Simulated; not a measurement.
# K2CaC2O6: gradients before and after relaxing the atoms

Start: a Materials Project structure (computed, not necessarily an observed phase).

```cif
data_K2CaC2O6
_symmetry_space_group_name_H-M 'R-3m:H'
_symmetry_Int_Tables_number 166
_cell_length_a 5.3911
_cell_length_b 5.3911
_cell_length_c 17.9067
_cell_angle_alpha 90.000
_cell_angle_beta 90.000
_cell_angle_gamma 120.000
loop_
_atom_site_label
_atom_site_type_symbol
_atom_site_symmetry_multiplicity
_atom_site_Wyckoff_symbol
_atom_site_fract_x
_atom_site_fract_y
_atom_site_fract_z
K K 6 c 0.0000 0.0000 0.7908
Ca Ca 3 a 0.0000 0.0000 0.0000
C C 6 c 0.0000 0.0000 0.4126
O O 18 h 0.1384 0.8616 0.5870
```

One atom of each set is listed; the run and its k-mesh use a cell of 11 atoms with edges of 6.73, 6.73, 6.73 Å.

Level of theory: DFT, PBE, plane waves and PAW, scalar-relativistic, 420 eV cutoff, Γ-centred 5×5×5 k-points, Fermi–Dirac smearing 0.02 eV.

The largest force at the start is 0.19 eV/Å. Relaxing the ions at fixed cell moves them by 0.016 Å at most (atom 2, K) and 0.008 Å rms.

```
site  moved (Å)  first shell before   first shell after  V_zz before (10²¹ V/m²)  η before
   K      0.016  9 O at 2.82–2.95 Å  9 O at 2.82–2.96 Å                     2.21      0.00
  Ca      0.000       6 O at 2.31 Å       6 O at 2.31 Å                    0.087      0.00
   C      0.005       3 O at 1.29 Å       3 O at 1.29 Å                     2.59      0.00
   O      0.003       1 C at 1.29 Å       1 C at 1.29 Å                    11.99      0.98
```

**Question.** What are V_zz and η after the relaxation?

**Answer.** 

| site | V_zz after | η after | change of V_zz |
| --- | --- | --- | --- |
| K | 2.31 | 0.00 | +0.10 |
| Ca | 0.084 | 0.00 | 0.00 |
| C | 2.58 | 0.00 | -0.01 |
| O | 12.04 | 0.98 | +0.05 |

The largest change of V_zz is on K, from 2.21 to 2.31. In per cent, |V_zz| changes by +5 on K, 0 on C, 0 on O (all sites that start above 0.5).

Timing: of two timed runs behind this (inputs of 11 atoms), the shorter took 12 s of wall time and the longer 32 s, on one thread of Arm Neoverse V1. Launch command: `dft run input.yaml --threads 1 --pin off --max-ram 2560MiB --backend cpu --events-out ev --progress --plain --runs-dir out`. The hosts were shared with other jobs. The program was a development build.
